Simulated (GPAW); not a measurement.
# TiAu (P-6m2) in GPAW: notebook

One crystal, TiAu, is run at these levels: PBEsol, PBE; tasks: single point.

All numbers are computed with GPAW 26.7.0; they aren't measurements. Logs are shortened: lines on timing, memory, paths and dates and some standing lists are left out, and cuts for length are marked. The log counts tension as positive stress, the text compression.

### 1 The structure

Symmetry: P-6m2, No. 187, hexagonal system. The conventional cell has a = 2.986 Å, b = 2.986 Å, c = 4.554 Å, α = 90.00°, β = 90.00°, γ = 120.00°. Around Au (site symmetry -6m2) lie 6 Ti at 2.86 Å and 6 Au at 2.99 Å. Around Ti (site symmetry -6m2) lie 6 Au at 2.86 Å and 6 Ti at 2.99 Å.

Measurements of this composition are mostly on another form, of space group No. 51.

### 2 Single point, PBEsol

Contents of run.py:

```python
from ase import Atoms
from ase.dft.bandgap import bandgap
from ase.io import write
from ase.units import GPa
from gpaw import GPAW, PW, setup_paths

setup_paths.insert(0, '.')

atoms = Atoms(['Au', 'Ti'],
              cell=[[2.9864759274, 0.0, 0.0],
                    [-1.4932379637, 2.5863640209, 0.0],
                    [0.0, 0.0, 4.554018]],
              scaled_positions=[[0.3333333333, 0.6666666667, 0.5],
                                [0.0, 0.0, 0.0]],
              pbc=True)

calc = GPAW(mode=PW(600),
            xc='PBEsol',
            kpts={'size': (10, 10, 6), 'gamma': True},
            occupations={'name': 'methfessel-paxton', 'order': 0, 'width': 0.1},
            nbands=24,
            convergence={'density': 1e-05, 'energy': 1e-05},
            maxiter=150,
            txt='gpaw.txt')
atoms.calc = calc
energy = atoms.get_potential_energy()
forces = atoms.get_forces()
stress = atoms.get_stress()
calc.write('gs.gpw')
write('result.traj', atoms)
print(f'Energy: {energy:.6f} eV')
print('Forces (eV/A):')
print(forces.round(4))
print('Stress (GPa):', (stress / GPa).round(3))
print('Fermi level:', round(calc.get_fermi_level(), 4), 'eV')
print(f'Gap: {bandgap(calc)[0]:.4f} eV, direct: {bandgap(calc, direct=True)[0]:.4f} eV')
```

Potentials or basis: PAW data sets generated in the run's folder for this functional, pw.

Launch:

```bash
gpaw-setup -f PBEsol Au Ti
OMP_NUM_THREADS=1 python run.py
```

gpaw.txt:

```text
__  _  _
 | _ |_)|_||  |
 |__||  | ||/\| - 26.7.0

Input parameters:
  mode=PW(ecut=600.0),
  convergence={'density': 1e-05, 'energy': 1e-05},
  kpts=MonkhorstPack(size=(10, 10, 6), gamma=True),
  maxiter=150,
  nbands=24,
  occupations=Occupations(name='methfessel-paxton', order=0, width=0.1),
  xc=XC(name='PBEsol')

Diagonalizing LCAO Hamiltonian
Converting LCAO to pw mode

         Au

       Ti

Atoms  # Å, Bohr magnetons
|   | symbol |         x |        y |        z |    initial magnetic moments |
|---|--------|-----------|----------|----------|-----------------------------|
| 0 |     Au | -0.000000 | 1.724243 | 2.277009 | ( 0.0000,  0.0000,  0.0000) |
| 1 |     Ti |  0.000000 | 0.000000 | 0.000000 | ( 0.0000,  0.0000,  0.0000) |

Unit cell  # Å
| periodic |         x |        y |        z |  lengths |     angles |
|----------|-----------|----------|----------|----------|------------|
|      yes |  2.986476 | 0.000000 | 0.000000 | 2.986476 |  90.000000 |
|      yes | -1.493238 | 2.586364 | 0.000000 | 2.986476 |  90.000000 |
|      yes |  0.000000 | 0.000000 | 4.554018 | 4.554018 | 120.000000 |

Number of symmetries: 12
Symmetry operations  # r_c * U_cc + t_c -> r_c
|    | kind |            matrix            |
|----|------|------------------------------|
|  0 |  σ   |  1, 1, 0,  0,-1, 0,  0, 0, 1 |
|  1 |  C2  |  1, 1, 0,  0,-1, 0,  0, 0,-1 |
|  2 |  E   |  1, 0, 0,  0, 1, 0,  0, 0, 1 |
|  3 |  σ   |  1, 0, 0,  0, 1, 0,  0, 0,-1 |
|  4 |  C3  |  0, 1, 0, -1,-1, 0,  0, 0, 1 |
|  5 |  S3  |  0, 1, 0, -1,-1, 0,  0, 0,-1 |
|  6 |  σ   |  0,-1, 0, -1, 0, 0,  0, 0, 1 |
|  7 |  C2  |  0,-1, 0, -1, 0, 0,  0, 0,-1 |
|  8 |  σ   | -1, 0, 0,  1, 1, 0,  0, 0, 1 |
|  9 |  C2  | -1, 0, 0,  1, 1, 0,  0, 0,-1 |
| 10 |  C3  | -1,-1, 0,  1, 0, 0,  0, 0, 1 |
| 11 |  S3  | -1,-1, 0,  1, 0, 0,  0, 0,-1 |

BZ-sampling:
  Number of BZ points: 600
  Number of IBZ points: 56

  Monkhorst-Pack size: [10, 10, 6]
  Monkhorst-Pack shift: [0.05, 0.05, 0.08333333333333333]

K-points  # in reciprocal-cell coordinates
|     |                                coordinates |     weight |
|-----|--------------------------------------------|------------|
|   0 | (  0.00000000,   0.00000000,   0.00000000) | 0.00166667 |
|   1 | (  0.00000000,   0.00000000,   0.16666667) | 0.00333333 |
|   2 | (  0.00000000,   0.00000000,   0.33333333) | 0.00333333 |
|   3 | (  0.00000000,   0.00000000,   0.50000000) | 0.00166667 |
|   4 | (  0.10000000,   0.00000000,   0.00000000) | 0.01000000 |
|   5 | (  0.10000000,   0.00000000,   0.16666667) | 0.02000000 |
|   6 | (  0.10000000,   0.00000000,   0.33333333) | 0.02000000 |
|   7 | (  0.10000000,   0.00000000,   0.50000000) | 0.01000000 |
|   8 | (  0.20000000,  -0.10000000,   0.00000000) | 0.01000000 |
|   9 | (  0.20000000,  -0.10000000,   0.16666667) | 0.02000000 |
| ... |                                            |            |
|  55 | (  0.50000000,   0.50000000,   0.50000000) | 0.00500000 |

Plane wave coefficients: 1188
Cutoff: 600.0 eV

Spin-components: 1 (collinear spins)
Bands:           24
Projectors:      12
Spin-degeneracy: 2
Datatype:        complex128

Parallelization:
  kpt:    1
  domain: 1
  band:   1

Density:
  Valence electrons: 23.0
  Components: 1
  Grid points: [18 18 27]
  Charge: 0.0  # |e|

Potential:
  Grid points: [18 18 27]

species:
  Au:
    name:    Gold
    Z:       79.0
    valence: 11
    core:    68
    charge:  0.0  # [|e|]
    compensation charges:
      type: gauss
      rc: 0.42  # [Å]
      lmax: 2
    cutoffs:
      filter: 2.33  # [Å]
      core: 2.81  # [Å]
    projectors
    | kind |    occ | energy [eV] | rcut [Å] |
    |------|--------|-------------|----------|
    |   6s |  1.000 |      -5.766 |    1.323 |
    |   6p |  0.000 |      -0.708 |    1.323 |
    |   5d | 10.000 |      -6.915 |    1.323 |
    |    s |        |      21.446 |    1.323 |
    |    p |        |      26.504 |    1.323 |
    |    d |        |      20.296 |    1.323 |

    Using partial waves for Au as LCAO basis

  Ti:
    name:    Titanium
    Z:       22.0
    valence: 12
    core:    10
    charge:  0.0  # [|e|]
    compensation charges:
      type: gauss
      rc: 0.38  # [Å]
      lmax: 2
    cutoffs:
      filter: 2.23  # [Å]
      core: 1.02  # [Å]
    projectors
    | kind |    occ | energy [eV] | rcut [Å] |
    |------|--------|-------------|----------|
    |   3s |  2.000 |     -62.441 |    1.270 |
    |   4s |  2.000 |      -4.477 |    1.270 |
    |   3p |  6.000 |     -38.776 |    1.058 |
    |   4p |  0.000 |      -1.449 |    1.058 |
    |   3d |  2.000 |      -4.275 |    1.058 |
    |    d |        |      22.937 |    1.058 |

    Using partial waves for Ti as LCAO basis

Reference energy: -539653.403370  # eV

eigensolver:
  PPCG
  Converge bands: occupied
  niter=2

density mixing:
  MSR1-Mixer
  Pratt-step length: 0.05
  Maximum mixing coefficient: 0.75
  Old densities: 10
  SVD Regularization: 0.005
  Good broyden scale: 1.0
  Trust region scale: 1.0
  Backstep threshold: 4.0
  History deletion threshold: 6.0
  Fourier metric: weight=20.0, sigma=0.015

occupation numbers:
  Methfessel-Paxton:
    width: 0.1000  # eV
    order: 0

poisson solver:
  ecut: 4800.0  # eV

xc functional:
  name: PBEsol with 2 nearest neighbor stencil

convergence criteria:
- Maximum integral of absolute [dens]ity change: 1e-05 electrons / valence electron
- Maximum [total energy] change in last 3 cyles: 1e-05 eV / valence electron
- Maximum integral of absolute [eigenst]ate change: 4e-08 eV^2 / valence electron
maximum number of iterations: 150

SCF iterations
|iter     | |      energy | eigst |  dens |
|---------|-|-------------|-------|-------|
|iter:   1| |  -13.824057 | -0.01 |       |
|iter:   2| |  -12.368153 | -2.15 | -0.83 |
|iter:   3| |  -11.623111 | -2.13 | -1.06 |
|iter:   4| |  -11.337532 | -1.98 | -1.31 |
|iter:   5| |  -11.330492 | -3.86 | -2.00 |
|iter:   6| |  -11.326295 | -3.32 | -2.17 |
|iter:   7| |  -11.325726 | -5.05 | -2.66 |
|iter:   8| |  -11.325627 | -5.70 | -3.08 |
|iter:   9| |  -11.325623c| -6.48 | -3.70 |
|iter:  10| |  -11.325623c| -8.14c| -4.46 |
|iter:  11| |  -11.325623c| -7.88c| -4.87 |
|iter:  12| |  -11.325623c| -9.02c| -5.81c|

Converged in 12 steps
Energy contributions relative to reference atoms: (reference = -539653.403370)

Energy contributions:
  Kinetic:         -15.649135
  Coulomb:          12.370373
  Zero:              0.206687
  External:          0.000000
  Xc:               -8.245165
  Entropy:          -0.016766
  Spinorbit:         0.000000
  ----------------------------
  Free energy:     -11.334006
  Extrapolated:    -11.325623

dipole moment: (-7.799465, -6.496516, -14.525827)  # |e|*Ang

Fermi level: 9.044
Eigenvalues  # (at kpt = [0.000, 0.000, 0.000])
| band index |      eig [eV] | occ [0-2] |
|------------|---------------|-----------|
|          0 |       -47.765 |     2.000 |
|        ... |               |           |
|          3 |       -23.855 |     2.000 |
|          4 |         0.424 |     2.000 |
|          5 |         2.954 |     2.000 |
|          6 |         4.334 |     2.000 |
|          7 |         4.334 |     2.000 |
|          8 |         5.287 |     2.000 |
[... 8 lines left out ...]
|         17 |        23.389 |     0.000 |
|         18 |        26.190 |     0.000 |
|        ... |               |           |
|         23 |        29.208 |     0.000 |

No gap
No difference between direct/indirect transitions

Forces  # eV/Ang
|        x |       y |       z |
|----------|---------|---------|
|  0.00000 | 0.00000 | 0.00000 |  # Au   0
| -0.00000 | 0.00000 | 0.00000 |  # Ti   1

Stress tensor  # eV/Ang^3
|        x |         y |        z |
|----------|-----------|----------|
| 0.040518 | -0.000000 | 0.000000 |
| 0.000000 |  0.040518 | 0.000000 |
| 0.000000 |  0.000000 | 0.043288 |

# Writing to gs.gpw (mode='')
```

Wall time 43 s (1 thread of Arm Neoverse V1, shared host); peak memory 0.17 GiB.

Results:

| Property | Result |
| --- | --- |
| Free energy | -11.3340 eV |
| Pressure | -6.6 GPa |
| Band gap on the k mesh | none (metal or under the smearing width) |

Caveat: with these Cu and Au data sets, volumes or pressures lay over 1.5 % or 2 GPa off other programs in two to four cells of ten. Spin-orbit coupling is left out, which matters for the levels of Au.

### 3 Single point, PBE

Contents of run.py:

```python
from ase.dft.bandgap import bandgap
from ase.io import read, write
from ase.units import Bohr, GPa
from gpaw import GPAW, PW
from gpaw.elf import elf_from_dft_calculation

atoms = read('TiAu.xyz')

calc = GPAW(mode=PW(600),
            xc='PBE',
            kpts={'size': (10, 10, 6), 'gamma': True},
            occupations={'name': 'methfessel-paxton', 'order': 0, 'width': 0.05},
            nbands=24,
            convergence={'density': 1e-05, 'energy': 1e-05},
            maxiter=150,
            txt='gpaw.txt')
atoms.calc = calc
energy = atoms.get_potential_energy()
forces = atoms.get_forces()
stress = atoms.get_stress()
calc.write('gs.gpw')
write('result.traj', atoms)
print(f'Energy: {energy:.6f} eV')
print('Forces (eV/A):')
print(forces.round(4))
print('Stress (GPa):', (stress / GPa).round(3))
print('Fermi level:', round(calc.get_fermi_level(), 4), 'eV')
print(f'Gap: {bandgap(calc)[0]:.4f} eV, direct: {bandgap(calc, direct=True)[0]:.4f} eV')

# fields on the real-space grid
write('density.cube', atoms, data=calc.get_pseudo_density() * Bohr**3)
write('potential.cube', atoms, data=calc.get_electrostatic_potential())
write('elf.cube', atoms, data=elf_from_dft_calculation(calc).data)
```

Contents of TiAu.xyz:

```xyz
2
Lattice="2.9864759274 0.0000000000 0.0000000000 -1.4932379637 2.5863640209 0.0000000000 0.0000000000 0.0000000000 4.5540180000" Properties=species:S:1:pos:R:3 pbc="T T T"
Au    -0.0000000001      1.7242426807      2.2770090000
Ti     0.0000000000      0.0000000000      0.0000000000
```

Potentials or basis: GPAW PAW data sets (gpaw-data 1.2.1), pw.

Launch:

```bash
OMP_NUM_THREADS=1 python run.py
```

Wall time 39 s (1 thread of Arm Neoverse V1, shared host); peak memory 0.17 GiB.

It converged, with:

| Quantity | Value |
| --- | --- |
| Free energy | -10.1368 eV |
| Pressure | -0.7 GPa |
| Band gap on the k mesh | none (metal or under the smearing width) |

Levels at points of the mesh, in eV from the Fermi level:
```
           k point  band 8  band 9  band 10  band 11  band 12  band 13  band 14  band 15
(0.00, 0.00, 0.00)   -4.75   -3.80    -3.80    -0.96     0.07     0.80     0.80     2.16
(0.00, 0.00, 0.50)   -4.80   -4.73    -3.83    -3.83    -0.14     1.05     1.05     2.14
(0.50, 0.50, 0.00)   -4.35   -2.64    -2.23    -0.69    -0.45     0.61     2.17     3.08
(0.50, 0.50, 0.50)   -4.12   -2.64    -1.51    -1.24     0.50     0.79     1.34     2.56
```

Caveat: with these Cu and Au data sets, volumes or pressures lay over 1.5 % or 2 GPa off other programs in two to four cells of ten. Spin-orbit coupling is left out, which matters for the levels of Au.
